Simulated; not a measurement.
**What spin–orbit coupling does to the bands of LiPd**

```
Li Pd
1.0
     2.76700    0.00000    0.00000
    -1.38350    2.39629    0.00000
     0.00000    0.00000    4.14900
Li Pd
1 1
Direct
  0.66667 0.33333 0.00000
  0.00000 0.00000 0.50000
```

Atoms are numbered in the order listed.

The cell is COD entry 1540314, as deposited and not checked against the literature; nothing was relaxed.

Spin polarisation is left out, and whether a magnetic state lies lower isn't shown here.

Levels of theory: DFT, PBE, all-electron LAPW, scalar-relativistic; DFT, PBE, all-electron LAPW, Dirac equation with spin-orbit coupling.

Sampling and basis: a Γ-centred 14×14×8 k mesh, Fermi–Dirac smearing of 0.05 eV, basis error target 0.25 meV/atom, no spin polarisation.

Levels between -6 and 4 eV, each run counted from its own valence-band top where it has a gap, else its Fermi level. Scalar levels are listed once for both spins; with the coupling every spinor state is counted. Levels near the edges of the range can cross them.

(1) At Γ (0.000, 0.000, 0.000) the scalar-relativistic levels are -5.90, -3.88, -2.54 (×2), -1.05 (×2), 1.22. What are they with spin–orbit coupling?

(2) At H (0.333, 0.333, 0.500) the scalar-relativistic levels are -3.28, -2.93, -2.85, -2.63, -1.62, 3.00. What are they with spin–orbit coupling?

(3) At K (0.333, 0.333, 0.000) the scalar-relativistic levels are -2.99, -2.82, -2.79, -2.77, -2.55, 3.22, 3.87. What are they with spin–orbit coupling?

## Answers

(1) -5.91 (×2), -3.90 (×2), -2.77 (×2), -2.37 (×2), -1.16 (×2), -0.94 (×2), 1.21 (×2).

(2) -3.38, -3.29, -3.05, -2.98, -2.91, -2.76, -2.65, -2.52, -1.61, -1.60, 3.00 (×2).

(3) -3.14, -3.09, -2.99, -2.98, -2.78, -2.73, -2.67, -2.62, -2.50, -2.47, 3.20, 3.24, 3.87 (×2).

Of two timed runs behind this (inputs of 2 atoms), the shorter needed 89 s of wall time and the longer 4.3 min, on one thread of Arm Neoverse N1 or Arm Neoverse V2. Launch command: `dft run input.yaml --threads 1 --pin off --max-ram 2048MiB --backend cpu --events-out ev --progress --plain --runs-dir out`. The hosts were shared with other jobs. The program was a development build.
